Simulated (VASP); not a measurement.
## TmZn under changes of volume

One of the cells (22.130 Å³/atom); the others are scaled copies at fixed shape and fractional positions:

```
Tm Zn
1.0
     3.53727    0.00000    0.00000
     0.00000    3.53727    0.00000
     0.00000    0.00000    3.53727
Tm Zn
1 1
Direct
  0.00000 0.00000 0.00000
  0.50000 0.50000 0.50000
```

```yaml
Program: VASP 6.6.1
Functional: PBE
Potentials_or_basis: VASP PAW PBE potentials, release 64 (Tm, Zn)
Cutoff: 520 eV
k_mesh: 8 × 8 × 8
Occupations: fermi-dirac, width 0.05 eV
Spin: collinear spin, ferromagnetic start
Starting_moments: "[2.0, 0.0] μB"
```

```csv
volume (Å³/atom),energy over the lowest point (meV/atom),pressure (GPa),moment (μB per cell)
20.394,?,?,?
20.828,36.42,5.9,1.33
21.262,22.91,4.6,1.32
22.130,5.84,2.1,1.31
22.564,1.65,1.0,1.31
22.998,0.00,0.0,1.31
```

Question: What does the run at 20.394 Å³/atom give?

Answer: Energy over the lowest point 53.72 meV/atom; pressure 7.2 GPa; moment 1.33 μB per cell.

Worked out: A Birch-Murnaghan fit of order 3 (a polynomial in V^(-2/3)) to the other rows has its minimum at 23.09 Å³/atom, just outside them, with B0 = V·E''(V) = 44 GPa and B' = 4.3. It gives 53.72 meV/atom at 20.394 Å³/atom, against the run's 53.72, and -dE/dV = 7.1 GPa, against 7.2. A straight line through the other rows of the moment, of slope -0.00911 μB per Å³/atom, extrapolates to 1.33 μB, against the run's 1.33.

Energies are extrapolated to zero smearing.

Caveats: the magnetic or orbital state may not be the lowest; without U or exact exchange the f levels are misplaced, which can close gaps and shift moments and volumes.

Time and hardware: 6 timed runs behind this (PBE equation of state; inputs of 2 atoms) took 2.4 to 3 min of wall time each (median 2.6 min), on one MPI rank of AMD EPYC 7R13 (Zen 3). Launch command: `mpirun -np 1 vasp_std > vasp.out`. The hosts were shared, so the times are rough.
